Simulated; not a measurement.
Runs of the program on CrB2. It takes space group P6/mmm (No. 191, hexagonal). The conventional cell has a = 2.970 Å, b = 2.970 Å, c = 3.070 Å, α = 90.00°, β = 90.00°, γ = 120.00°. Around Cr (site symmetry 6/mmm) lie 12 B at 2.30 Å. Around B (site symmetry -6m2) lie 3 B at 1.71 Å.

```tsv
task	level	cell	k mesh	cutoff (eV)	points for each segment of the path	gap on the mesh (eV)	pressure (GPa)	moment (μB)	relaxed volume (Å³/atom)
single point	PBE0	as given	8 × 8 × 6	420	-	none	-	2.28	-
band structure	r2SCAN	as given	10 × 10 × 9	500	14	none	1.4	(b)	-
relaxation of cell and atoms	BLYP+D3(BJ)	relaxed	10 × 10 × 9	420	-	none	0.0	(a)	7.46
relaxation of cell and atoms	BLYP+D4	relaxed	10 × 10 × 9	420	-	-	0.0	1.02	7.42
```

Alike in all rows: potentials or basis built-in PAW; spin collinear, ferromagnetic start; smearing fermi-dirac 0.05 eV.

**Question.** Fill in the values left out.

**Answer.** (a) 1.05; (b) 2.02.

Caveats: a cell with one magnetic atom can't hold antiferromagnetic order, which such compounds often take; the PAW data sets come from PBE, with cores solved anew for the run's functional, which leaves a small shift of forces and pressure; the magnetic or orbital state may not be the lowest (some runs); the potentials were made for another functional, which shifts forces and pressure (some runs); the plane-wave basis is chosen anew once the cell has moved, so the energies of steps on either side of that aren't comparable (some runs); pairwise dispersion overbinds metals, which lowers pressure and volume (some runs).

A k mesh can miss the band edges.

A gap of «none» marks a metal or a gap under the smearing width.

Not every run made on this cell is shown here.

Wall time of the runs with 3 atoms in the input: r2SCAN band structure, 8.9 s on 2 threads; BLYP+D3(BJ) cell relaxation, 11 s on 2 threads; BLYP+D4 cell relaxation, 12 s on 2 threads; PBE0 single point, 72 s on one NVIDIA H100 GPU, with 2 threads. They ran on 2 threads of various AMD EPYC, Arm Neoverse and Intel Xeon processors, plus one NVIDIA H100 GPU for one of the runs. Each time covers all that its run computed. The hosts were shared with other jobs. The program was a development build.
